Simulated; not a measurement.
Runs of the program on ScF3. It takes space group Pm-3m (No. 221, cubic). The conventional cell has a = 4.012 Å, b = 4.012 Å, c = 4.012 Å, α = 90.00°, β = 90.00°, γ = 90.00°. Sc (site symmetry m-3m) is surrounded by 6 F at 2.01 Å. F (site symmetry 4/mmm) is surrounded by 2 Sc at 2.01 Å.

| task | level | potentials or basis | spin | U | fixed moment (μB) | cell | k mesh | cutoff (eV) | smearing | start of the occupations | double counting | hubbard projectors | search for lower states | scf algorithm | basis error allowed | other keys | gap on the mesh (eV) | pressure (GPa) | moment (μB) | relaxed volume (Å³/atom) |
| --- | --- | --- | --- | --- | --- | --- | --- | --- | --- | --- | --- | --- | --- | --- | --- | --- | --- | --- | --- | --- |
| elastic constants | revPBE+U | all-electron LAPW, scalar-relativistic | off | Sc d U = 8 eV | - | as given | 5 × 5 × 5 | 439 | fermi-dirac 0.15 eV | auto | amf | ortho-atomic | - | - | 0.0005 eV/atom | - | 6.76 | 5.8 | - | - |
| single point | PBEsol+D4 | all-electron LAPW, scalar-relativistic | collinear, program default start | - | 1.0 | as given | 7 × 7 × 7 | 413 | gaussian 0.01 eV | - | - | - | off | - | 0.0005 eV/atom | - | - | 6.9 | - | - |
| projected density of states | PBEsol+U | all-electron LAPW, scalar-relativistic | off | Sc d U = 2 eV | - | as given | 7 × 7 × 7 | 384 | fixed | auto | fll | ortho-atomic | - | density_mixing | 0.001 eV/atom | scf.algorithm = density_mixing | (b) | (a) | - | - |
| band structure | PBEsol+D3(BJ)+U | all-electron LAPW, scalar-relativistic | off | Sc d U = 4 eV | - | atoms moved at random, drawn with an rms of 0.1 Å | 7 × 7 × 7 | 413 | fixed | auto | amf | ortho-atomic | - | - | 0.001 eV/atom | - | 6.49 | 0.2 | - | - |
| relaxation of cell and atoms | RPBE+U | all-electron LAPW, inner shells corrected to Dirac's equation | collinear, random start | Sc d U = 3 eV | - | relaxed from: volume scaled by 1.08 | 7 × 7 × 7 | - | fermi-dirac 0.025 eV | hund_eg_first | amf | ortho-atomic | off | - | 0.001 eV/atom | - | 6.16 | 0.0 | 0.00 | 17.29 |
| relaxation of cell and atoms | r2SCAN-PBE | all-electron LAPW, inner shells corrected to Dirac's equation | collinear, random start | - | - | relaxed | 7 × 7 × 7 | - | gaussian 0.05 eV | - | - | - | - | - | 0.0001 eV/atom | hamiltonian.pseudopotentials.lapw.basis_error = 0.0001 | 7.35 | 0.0 | 0.00 | 16.16 |

Q: Estimate the missing entries.

A: (a) 2.1; (b) 6.78.

Caveats: U is the effective U less J, on atomic orbitals that reach past the spheres (some runs); an odd mesh through Γ misses points on the zone boundary, where band edges often lie (some runs); the starting moments weren't kept (some runs); the cell is more than 3 GPa from zero pressure, which shifts response properties (some runs); the total moment is fixed, so each spin has its own Fermi level (some runs); the typed start of the occupations wasn't kept (some runs).

The runs don't all hold the same shells in valence.

Runs at the PBE level aren't shown here.

Cost: 6 timed runs behind this (inputs of 4 atoms) needed 7.4 s to 3.3 min of wall time each (median 61 s), on 2 threads of various Arm Neoverse and Intel Xeon processors. For example: PBEsol+D4 single point, 15 s; revPBE+U elastic-constant run, 27 s; r2SCAN-PBE cell relaxation, 94 s; PBEsol+D3(BJ)+U band structure, 3.1 min; RPBE+U cell relaxation, 3.3 min. Launch command: `dft run input.yaml --threads 2 --pin off --max-ram 6144MiB --backend cpu --events-out ev --progress --plain --runs-dir out`. The times give a sense of scale, and aren't a controlled comparison. The hosts were shared, so the times are rough. The program was a development build.
